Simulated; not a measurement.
## LiTaSiO5: field gradients at two levels of theory

Cell: a structure deposited in the COD, its atoms then relaxed with PBE in this cell.

Space group P2_1/c (No. 14); a = 7.3960, b = 7.9300, c = 7.4440 Å, β = 119.18°.

```csv
site,Wyckoff,site symmetry,x,y,z
Li,4e,1,0.7510,0.0671,0.8071
Ta,4e,1,0.7482,0.7603,0.5070
Si,4e,1,0.2505,0.6102,0.2587
O13,4e,1,0.2489,0.1708,0.2467
O17,4e,1,0.9441,0.2596,0.8536
O21,4e,1,0.7352,0.9892,0.4115
O25,4e,1,0.5583,0.2447,0.1459
O29,4e,1,0.7585,0.9921,0.0666
```

One atom of each set is listed.

First run. The numbers come from a DFT calculation (PBE, plane waves and PAW, scalar-relativistic, 420 eV cutoff, Γ-centred 4×3×4 k-points, Fermi–Dirac smearing 0.02 eV).

| site | V_zz (10²¹ V/m²) | η |
| --- | --- | --- |
| Li | -0.10 | 0.63 |
| Ta | -10.24 | 0.92 |
| Si | -1.23 | 0.31 |
| O13 | -1.55 | 0.56 |
| O17 | 5.76 | 0.33 |
| O21 | 5.49 | 0.04 |
| O25 | 5.59 | 0.31 |
| O29 | 6.07 | 0.15 |

Second run. The same atoms and settings, except that the functional is r2SCAN and the cutoff is 500 eV.

Q: What does the second run give?

A: 

```json
{"site": "Li", "V_zz": "-0.093", "η": "0.65", "change of V_zz": "+0.01"}
{"site": "Ta", "V_zz": "-9.98", "η": "0.89", "change of V_zz": "+0.26"}
{"site": "Si", "V_zz": "-1.26", "η": "0.31", "change of V_zz": "-0.03"}
{"site": "O13", "V_zz": "-1.62", "η": "0.63", "change of V_zz": "-0.07"}
{"site": "O17", "V_zz": "5.72", "η": "0.32", "change of V_zz": "-0.04"}
{"site": "O21", "V_zz": "5.47", "η": "0.04", "change of V_zz": "-0.02"}
{"site": "O25", "V_zz": "5.57", "η": "0.30", "change of V_zz": "-0.02"}
{"site": "O29", "V_zz": "5.98", "η": "0.15", "change of V_zz": "-0.09"}
```

The largest change of V_zz is on Ta, from -10.24 to -9.98. In per cent, |V_zz| changes by -3 on Ta, +3 on Si, -1 to +5 on O (all sites that start above 0.5).

Without spin–orbit coupling the gradients at and beside Ta can be off by some per cent, at some sites by more. With these PAW files V_zz is typically within 2 to 3 % of all-electron values, but misses above 10 % occur on Li, Ta.
For the first run: At this cell the principal stresses reach 6 GPa in size with PBE, which can matter for small gradients.
For the second run: The largest force is 0.3 eV/Å, so the atoms aren't at the calculated equilibrium and relaxing them would move these values.

Of two timed runs behind this (inputs of 32 atoms), the shorter took 3.9 min of wall time and the longer 7.9 min, on one thread of Arm Neoverse V1. Launch command: `dft run input.yaml --threads 1 --pin off --max-ram 3072MiB --backend cpu --events-out ev --progress --plain --runs-dir out`. The hosts were shared with other jobs. The program was a development build.
